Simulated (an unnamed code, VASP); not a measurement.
**Two plane-wave programs on GeSe**

```
Ge Se
1.0
     0.00000    2.80845    2.86462
     2.80845    0.00000    2.86462
     2.80845    2.80845    0.00000
Ge Se
1 1
Direct
  0.00000 0.00000 0.00000
  0.50000 0.50000 0.50000
```

Change from the starting cell: strain +0.0200 x Voigt [0, 0, 1, 0, 0, 0], atoms carried along.

Alike in both runs: task single point; functional PBEsol; k mesh 10 × 10 × 10; occupations gaussian, width 0.03 eV; no spin polarisation.

```csv
,VASP,unnamed code
version,VASP 6.6.1,unnamed code
potentials or method,"VASP PAW PBE potentials, release 64 (Ge_d, Se)","scalar-relativistic, plane waves, PAW"
plane-wave cutoff (eV),520,420
valence electrons in the cell,20,30
```

```tsv
	VASP	unnamed code	unnamed code less VASP
gap on the k mesh at the Fermi level (eV)	0.16	0.15	-0.003
least direct gap on the mesh (eV)	0.16	0.15	-0.003
pressure (GPa)	-3.0	-2.9	+0.11
largest component of the traceless stress (GPa)	1.84	1.83	-0.007
```

With one functional, cell and mesh, what is left measures potentials, basis and numerics. The two sets of potentials don't hold the same shells in valence.

Caveats: the PAW data sets were made with another functional, which shifts forces and pressure a little (VASP). A k mesh can miss the band edges.

Run times:

- unnamed code: 5.2 s of wall time on 1 thread (processor not recorded), started by `dft run input.yaml --threads 1 --pin off --max-ram 1228MiB --backend cpu --events-out ev --progress --plain --runs-dir out`.

Each time is that of a single run on a shared host, so it is rough. A run may also have computed things that aren't shown. The unnamed code was a development build. These times show the scale of the cost.
